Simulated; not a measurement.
# Bi2TeSe2 (Skippenite) (R-3m): band structure with PBE

Aim: the band structure of Bi2TeSe2 (Skippenite) with PBE.

All numbers are computed with an electronic-structure code; they aren't measurements. Logs are shortened: lines on timing, memory, paths and dates and some standing lists are left out, and cuts for length are marked.

## 1. Starting point

The structure is trigonal, space group R-3m (No. 166). The conventional cell has a = 4.183 Å, b = 4.183 Å, c = 29.137 Å, α = 90.00°, β = 90.00°, γ = 120.00°. Bi (site symmetry 3m) has 3 Se at 2.93 Å and 3 Te at 3.06 Å as nearest neighbours. Around Te (site symmetry -3m) lie 6 Bi at 3.06 Å. Se (site symmetry 3m) has 3 Bi at 2.93 Å as nearest neighbours.

## 2. Band structure, PBE

The input, input.yaml:

```yaml
crystal:
  lattice:
    - [2.0915, 1.207528088, 9.7123333333]
    - [-2.0915, 1.207528088, 9.7123333333]
    - [0.0, -2.415056176, 9.7123333333]
  atoms:
    - { symbol: Bi, position: [0.60194, 0.60194, 0.60194] }
    - { symbol: Bi, position: [0.39806, 0.39806, 0.39806] }
    - { symbol: Te, position: [0.0, 0.0, 0.0] }
    - { symbol: Se, position: [0.7884, 0.7884, 0.7884] }
    - { symbol: Se, position: [0.2116, 0.2116, 0.2116] }
hamiltonian:
  xc: pbe
  pseudopotentials: { kind: paw }
kpoints:
  mp_grid: { grid: [7, 7, 7] }
  band_path:
    path:
      - [[0.0, 0.0, 0.0], [0.5, 0.0, 0.0], [0.5, 0.1769718581, -0.1769718581]]
      - [[0.8230281419, 0.5, 0.1769718581], [0.5, 0.5, 0.5], [0.0, 0.0, 0.0], [0.3384859291, 0.0, -0.3384859291]]
      - [[0.6615140709, 0.3384859291, 0.0], [0.5, 0.5, 0.0], [0.6615140709, 0.6615140709, 0.1769718581], [0.5, 0.5, 0.5]]
      - [[0.5, 0.0, 0.0], [0.8230281419, 0.3384859291, 0.3384859291]]
    npoints: 14
scf:
  occupations: { method: fermi_dirac, width: 0.05 }
  n_extra_bands: 12
output:
  forces: true
  stress: true
  eigenvalues: true
  fatbands: false
```

Potentials or basis: built-in PAW.

The run is started by

```
> dft run input.yaml --threads 2 --pin off --max-ram 5632MiB --backend cpu --events-out ev --progress --plain --runs-dir out
```

Standard output:

```text
Warning: RAYON_NUM_THREADS=2 ignored (pool sized by the plan → 2); use --threads N
basis.fft_grid_basis auto: the FFT boxes are laid along the combinations [[1, 0, -1], [0, 1, -1], [0, 0, 1]] of the cell's own vectors, 4.183, 4.183 and 10.008 Å long. The dense box has 30×30×72 points. Along the cell's own vectors, as sized, it would have 72×72×72, 5.76 times as many. Of the 12 symmetry operations that the crystal satisfies within crystal.symmetry.tolerance (time reversal apart; of a slab, those that keep its plane) the dense box along the cell's own vectors carries 12, and the one as laid loses 8 of those. basis.fft_grid_basis: typed keeps the cell's own vectors: state it where this run's energies or levels are differenced outside the engine with another run's, or held beside a run that keeps those vectors.
scf.n_extra_bands = 12 over 39 filled bands (N_el = 78.0): the run solves 51 bands
Engine: dft, aarch64-unknown-linux-gnu
Pseudopotentials: kind: paw
Pseudopotential: Bi, paw, valence charge 15, recommended cutoff 420 eV (normal), Bi.paw
Pseudopotential: Te, paw, valence charge 16, recommended cutoff 420 eV (normal), Te.paw
Pseudopotential: Se, paw, valence charge 16, recommended cutoff 420 eV (normal), Se.paw
Functional definition: PBE
  parameter kappa = 0.804
  parameter beta = 0.06672455060314922
  exchange = pbe_x(kappa = kappa, mu = beta*pi^2/3)
  correlation = pbe_c(beta = beta)
Crystal: 5 atoms, lattice volume = 147.174 Å³
Basis set: ecut = 420 eV, 2835 PW (Γ), FFT grids on a1−a3, a2−a3, a3, exchange–correlation on 60×60×144 points (8 copies of the dense FFT grid, shifted against one another)
Bands: 51, of which v1, the nominal top of the filled ones, is band 39 counted from 1 (38 counted from 0)
Symmetry: 12 space group operations
Space group: R-3m (ITA 166), of the structure as read, at distance tolerance 5.3e-5 Å
k-points: 44 of 343
Non-local potential: Bi, projectors of the file, l = 0: 2, l = 1: 2, l = 2: 2, l = 3: 2
Non-local potential: Te, projectors of the file, l = 0: 2, l = 1: 2, l = 2: 2, l = 3: 2
Non-local potential: Se, projectors of the file, l = 0: 2, l = 1: 2, l = 2: 3, l = 3: 1
PAW form: soft (Blöchl's): semilocal exchange-correlation on the pseudo side does not see the compensation charge
PAW one-centre angular grid: Bi, 590 points (default); XC on 64 Gauss nodes
PAW one-centre angular grid: Te, 590 points (default); XC on 64 Gauss nodes
PAW one-centre angular grid: Se, 590 points (default); XC on 64 Gauss nodes
Initial density: superposition of atomic densities (neutral atoms: chi_scale 0, normalization atom), corrected by the library's trained network
Initial wavefunctions: pseudopotential atomic-orbital guess
Functional: x = pbe(κ = 0.804, μ = 0.2195149727645171), c = pbe(β = 0.06672455060314922)
SCF iter   1: F=—  HF=-42712.273311 eV  |F-HF|=—  |Δ(HF+E_count)|=         —  Δρ=1.11e-3  dr2=2.37e-3  ethr=1.77e-3  ⟨swp⟩=8.7  Hψ=10169  notcnv=0  defer=65
preconditioner: auto → Resta (q_TF=auto, 2.454 Å⁻¹)  ε∞=3.3  [insulator: Δε(μ)=0.488 eV  Ē_g=10.656 eV  σ=0.050 eV  W_gap=0.98  n_scr=42 (ndim 8)  ℏωp=16.2 eV  f_vac=0.036  D(μ)=0.00/eV (n_scr^D=0)  ε∞_Penn≈3.3]
SCF iter   2: F=—  HF=-42712.271255 eV  |F-HF|=—  |Δ(HF+E_count)|=   2.06e-3  Δρ=5.67e-4  dr2=7.65e-4  ethr=3.04e-6  ⟨swp⟩=3.0  Hψ=4502  notcnv=0  defer=145
SCF iter   3: F=—  HF=-42712.271376 eV  |F-HF|=—  |Δ(HF+E_count)|=   1.21e-4  Δρ=3.32e-4  dr2=2.70e-4  ethr=9.81e-7  ⟨swp⟩=3.0  Hψ=3146  notcnv=0  defer=145
SCF iter   4: F=—  HF=-42712.271445 eV  |F-HF|=—  |Δ(HF+E_count)|=   6.90e-5  Δρ=1.28e-4  dr2=6.95e-5  ethr=3.46e-7  ⟨swp⟩=2.0  Hψ=2434  notcnv=0  defer=145
SCF iter   5: F=—  HF=-42712.271444 eV  |F-HF|=—  |Δ(HF+E_count)|=   1.20e-6  Δρ=5.17e-5  dr2=3.71e-6  ethr=8.92e-8  ⟨swp⟩=2.0  Hψ=2341  notcnv=0  defer=145
SCF iter   6: F=—  HF=-42712.271449 eV  |F-HF|=—  |Δ(HF+E_count)|=   4.85e-6  Δρ=1.24e-5  dr2=2.59e-7  ethr=4.75e-9  ⟨swp⟩=2.0  Hψ=2673  notcnv=0  defer=145
SCF iter   7: F=-42712.271449 eV  HF=-42712.271449 eV  |F-HF|=4.85e-9  |Δ(HF+E_count)|=   3.74e-7  Δρ=2.03e-6  dr2=9.20e-9  ethr=1.28e-10  ⟨swp⟩=12.0  Hψ=11953  notcnv=0
SCF 1 converged in 7 iterations: F = -42712.271449 eV  dr2 = 9.20e-9
NSCF: frozen V_eff on 130 k-points
SCF converged after 7 iterations
Free energy (F): -42712.271449 eV
Harris-Foulkes:  -42712.271449 eV  (|F-HF|=4.85e-9)
Internal energy: -42712.271407 eV  (E = F + TS)
E sigma→0 (E₀):  -42712.271428 eV
Entropy (-TS):   -0.000042 eV (-0.008 meV/atom)
Fermi energy:    9.658489 eV
--- Per-component energies (eV) ---
  E_band       = -1200.631582
  E_kinetic    = 1022.196172
  E_local      = -9149.202884  (includes V_loc(G=0)·N_el)
  E_nonlocal   = -377.346194
  E_hartree    = 4205.101418
  E_xc         = -637.695706
  E_vxc        = -591.788173  (∫ρ·V_xc dr)
  E_paw        = -29810.994419  (= ΣΔE_a)
  E_vpaw       = -514.694400  (= ΣTr[D̂ρ^β])
  E_aug_tail   = -0.002243  (compensation charges beyond the density's cutoff)
  E_ewald      = -7964.327552
  E_smearing   = -0.000042  (= −TS)
  E_closure    = -0.000000  (closes the sum)
  Σ components = -42712.271449   (vs F -42712.271449, Δ=0.00e0)
--- Forces (eV/Å), atoms counted from 1 ---
  atom   1  Bi     0.00000000     0.00000000    -1.85258886
  atom   2  Bi     0.00000000    -0.00000000     1.85258886
  atom   3  Te     0.00000000     0.00000000     0.00000000
  atom   4  Se     0.00000000     0.00000000    -0.47083723
  atom   5  Se     0.00000000    -0.00000000     0.47083723
  max |Σ_I F_I| component: 1.67e-16 eV/Å
--- Stress (GPa, compression-positive) ---
        4.621624       0.000000       0.000000
        0.000000       4.621624      -0.000000
        0.000000      -0.000000       4.946477
  P = ⅓ Tr σ = 4.7299 GPa (47.299 kbar)
--- Band table (eV; the first three rows and the last of 44) ---
  k-point 0: bands = ["-37.7867", "-37.7865", "-37.7839", "-37.7839", "-37.7833", "-37.7833", "-37.7720", "-37.7720", "-37.7720", "-37.7720", "-27.4308", "-27.4308", "-27.4292", "-27.4062", "-27.4062", "-13.6952", "-13.6952", "-13.6900", "-13.6900", "-13.6828", "-13.6802", "-13.6755", "-13.6755", "-13.6719", "-13.6719", "-4.7926", "-3.9138", "-2.9639", "-0.4765", "1.3479", "7.3457", "7.4213", "7.5034", "7.5034", "7.8647", "7.8647", "8.4536", "8.4536", "9.4057", "9.8970", "10.4190", "10.4190", "11.6789", "12.0976", "12.0976", "14.8267", "15.6198", "15.6198", "15.7022", "16.4599", "17.1775"]
  k-point 1: bands = ["-37.7867", "-37.7865", "-37.7839", "-37.7839", "-37.7833", "-37.7832", "-37.7720", "-37.7720", "-37.7720", "-37.7719", "-27.4310", "-27.4308", "-27.4289", "-27.4061", "-27.4057", "-13.6984", "-13.6926", "-13.6917", "-13.6865", "-13.6808", "-13.6790", "-13.6760", "-13.6754", "-13.6733", "-13.6710", "-4.5954", "-3.7642", "-2.8373", "-0.5456", "1.0753", "6.1968", "6.5282", "6.9514", "7.0185", "7.8641", "8.2606", "8.3138", "8.3433", "8.8313", "10.8176", "10.9710", "11.1616", "11.6383", "12.1495", "12.6454", "14.1361", "15.0173", "15.9365", "16.5455", "17.0878", "17.4331"]
  k-point 2: bands = ["-37.7866", "-37.7865", "-37.7840", "-37.7838", "-37.7834", "-37.7832", "-37.7720", "-37.7720", "-37.7719", "-37.7719", "-27.4313", "-27.4309", "-27.4284", "-27.4061", "-27.4047", "-13.7069", "-13.6999", "-13.6875", "-13.6838", "-13.6810", "-13.6784", "-13.6727", "-13.6706", "-13.6686", "-13.6676", "-4.0245", "-3.3711", "-2.5190", "-0.8635", "0.3302", "4.7815", "5.9833", "6.0361", "6.3041", "7.1992", "7.2642", "8.3560", "8.3988", "8.9227", "10.7066", "11.1024", "11.3020", "12.6939", "12.8998", "13.1689", "14.1066", "15.7035", "16.1689", "16.9935", "17.6031", "17.9374"]
  k-point 43: bands = ["-37.7867", "-37.7865", "-37.7839", "-37.7839", "-37.7833", "-37.7832", "-37.7720", "-37.7720", "-37.7720", "-37.7719", "-27.4310", "-27.4308", "-27.4289", "-27.4061", "-27.4057", "-13.6983", "-13.6926", "-13.6917", "-13.6865", "-13.6807", "-13.6790", "-13.6760", "-13.6754", "-13.6733", "-13.6710", "-4.4939", "-4.0369", "-2.4985", "-0.8592", "1.2407", "6.1029", "6.7682", "7.0082", "7.0994", "7.6069", "7.6625", "8.4954", "8.5486", "9.2363", "10.2793", "10.7368", "11.2596", "11.9672", "12.3130", "12.7054", "14.3113", "15.1434", "15.9282", "16.1231", "16.6592", "17.1481"]
```

It took 27 s on 2 threads of Arm Neoverse V1, shared host; peak memory 0.67 GiB.

What came out:

| Property | Result |
| --- | --- |
| Free energy | -42712.2714 eV |
| Pressure | 4.7 GPa |
| Largest force | 1.853 eV/Å |
| Band gap on the k mesh | 0.49 eV, direct |
| Band gap along the path | 0.49 eV, direct |

Forces on the atoms (eV/Å):
```
Bi   0.000  0.000 -1.853
Bi   0.000  0.000  1.853
Te   0.000  0.000  0.000
Se   0.000  0.000 -0.471
Se   0.000  0.000  0.471
```

Levels at the corners of the path, in eV from the valence-band top:
```tsv
point	band 35	band 36	band 37	band 38	band 39	band 40	band 41	band 42	band 43	band 44
Γ	-1.54	-1.54	-0.95	-0.95	0.00	0.49	1.01	1.01	2.27	2.69
L	-2.84	-2.64	-2.11	-1.00	-0.48	0.92	1.47	2.74	3.38	3.59
B1	-3.21	-2.53	-1.79	-0.91	-0.63	1.67	1.87	2.58	4.17	4.82
B	-3.21	-2.53	-1.79	-0.91	-0.63	1.67	1.87	2.58	4.17	4.82
Z	-1.33	-1.29	-1.21	-1.21	-0.44	0.97	1.28	1.28	1.99	2.41
Γ	-1.54	-1.54	-0.95	-0.95	0.00	0.49	1.01	1.01	2.27	2.69
X	-2.92	-2.85	-1.63	-1.12	-0.58	1.59	2.24	2.35	4.42	4.47
Q	-2.92	-2.85	-1.63	-1.12	-0.58	1.59	2.24	2.35	4.42	4.47
F	-2.26	-1.85	-1.72	-1.51	-0.89	1.34	1.86	2.07	3.16	3.36
P1	-2.38	-2.30	-1.35	-1.27	-1.07	1.49	1.73	1.89	3.13	3.58
Z	-1.33	-1.29	-1.21	-1.21	-0.44	0.97	1.28	1.28	1.99	2.41
L	-2.84	-2.64	-2.11	-1.00	-0.48	0.92	1.47	2.74	3.38	3.59
P	-2.38	-2.30	-1.35	-1.27	-1.07	1.49	1.73	1.89	3.13	3.58
```

Caveat: spin-orbit coupling is left out, which as a rule narrows the gap of such compounds by several tenths of an eV; forces of over 1 eV/Å show positions far from the minimum, so gaps and moduli don't describe the material at rest. A hybrid or GW would open this gap; PBE tends to underestimate it.
